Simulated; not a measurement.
A first try at a comparison of functionals at one structure of AlAs, space group Fm-3m, using the program's Python interface.

`run_xc.py`:
```python
from dataclasses import dataclass

import dft as az
import pandas as pd


@dataclass(frozen=True)
class RunConfig:
    filling: str = 'Fixed'
    kmesh: tuple[int, ...] = (8, 8, 8)


opts = RunConfig()

crystal = (
    az.Lattice.from_parameters(3.745482, 3.745482, 3.745482, alpha=60.0, beta=60.0, gamma=60.0)
    .atom('Al', [0.5, 0.5, 0.5])
    .atom('As', [0.0, 0.0, 0.0])
)

job = crystal.calculation().occupations(opts.filling).kpoints(*opts.kmesh).band_table()

rows = []
for value in ['blyp', 'pbesol', 'lda']:
    report = job.functional(value).run(threads=1, pin='off').report
    rows.append((value, report['free_energy_ev'] / len(report['lattice']['sites']), report['n_iterations'], report['gap_by_band_count_ev'], report['n_kpoints']))

table = pd.DataFrame(rows, columns=['functional', 'F/atom (eV)', 'iterations', 'gap by band count (eV)', 'k-points'])
print(table.round(5).to_string(index=False))
```

Running `python run_xc.py` prints:
```text
DeckWarning: basis.ecutwfc = 420 eV, auto-derived from the records' recommended cutoffs: set by Al (normal level)
RunWarning: iter 1: σ=0 fill of 9 bands saw a band overlap (occupied 9.9496 eV > unoccupied 7.5722 eV) — on an unconverged iterate often a transient of an unconverged empty band; one that stands at the close is told there (band_overlap_at_count); if the run fails to converge, the spectrum is likely genuinely metallic [...]
RunWarning: the bands overlap at the fill by count (9 filled at each k-point of a channel): the highest filled level, 10.109063 eV at k-index 11, stands 2.5333 eV over the lowest empty one, 7.575713 eV at k-index 20, so that a fill of the lowest levels lies lower and no gap is reported. A metal, or a carrier in a [...]
functional  F/atom (eV)  iterations  gap by band count (eV)  k-points
      blyp  -2703.78015           6                -2.53335        29
    pbesol  -2668.93401           6                -2.52916        29
       lda  -2643.43779           6                -2.58661        29
```
(Warnings from the package without file and line, shortened, repeats left out.)

No error stopped it. What is wrong with the input all the same?

The fault: fixed occupations, though the bands overlap at this level of theory. Mended:

```diff
--- before
+++ after
@@ -8,3 +8,4 @@
 class RunConfig:
-    filling: str = 'Fixed'
+    filling: str = 'fermi_dirac'
+    sigma: float = 0.05
     kmesh: tuple[int, ...] = (8, 8, 8)
@@ -20,3 +21,3 @@
 
-job = crystal.calculation().occupations(opts.filling).kpoints(*opts.kmesh).band_table()
+job = crystal.calculation().occupations(opts.filling, width=opts.sigma).kpoints(*opts.kmesh)
 
@@ -25,5 +26,5 @@
     report = job.functional(value).run(threads=1, pin='off').report
-    rows.append((value, report['free_energy_ev'] / len(report['lattice']['sites']), report['n_iterations'], report['gap_by_band_count_ev'], report['n_kpoints']))
+    rows.append((value, report['free_energy_ev'] / len(report['lattice']['sites']), report['n_iterations'], report['n_kpoints']))
 
-table = pd.DataFrame(rows, columns=['functional', 'F/atom (eV)', 'iterations', 'gap by band count (eV)', 'k-points'])
+table = pd.DataFrame(rows, columns=['functional', 'F/atom (eV)', 'iterations', 'k-points'])
 print(table.round(5).to_string(index=False))
```

With that change:

```console
$ python run_xc.py
DeckWarning: basis.ecutwfc = 420 eV, auto-derived from the records' recommended cutoffs: set by Al (normal level)
functional  F/atom (eV)  iterations  k-points
      blyp  -2703.86136           7        29
    pbesol  -2669.01825           7        29
       lda  -2643.52446           6        29
```
(Warnings from the package without file and line.)

Caveats:
- BLYP can be off by several per cent in the lattices of metals, and by several GPa in the pressure at a fixed cell.
- For a metal this k-point mesh is coarse: on a finer one energies can move by several to tens of meV an atom and pressures by half a GPa or more, differences at one mesh by less.
- The structure comes from a database of computed cells and needn't be a stable or known phase.
- Total energies of different functionals can't be compared; pressures, moments and gaps at this one structure can.
- By the engine's processor time: 1.6 s on 1 thread of Intel(R) Xeon(R) Processor @ 2.30GHz, on a shared host, peak memory 0.51 GiB.
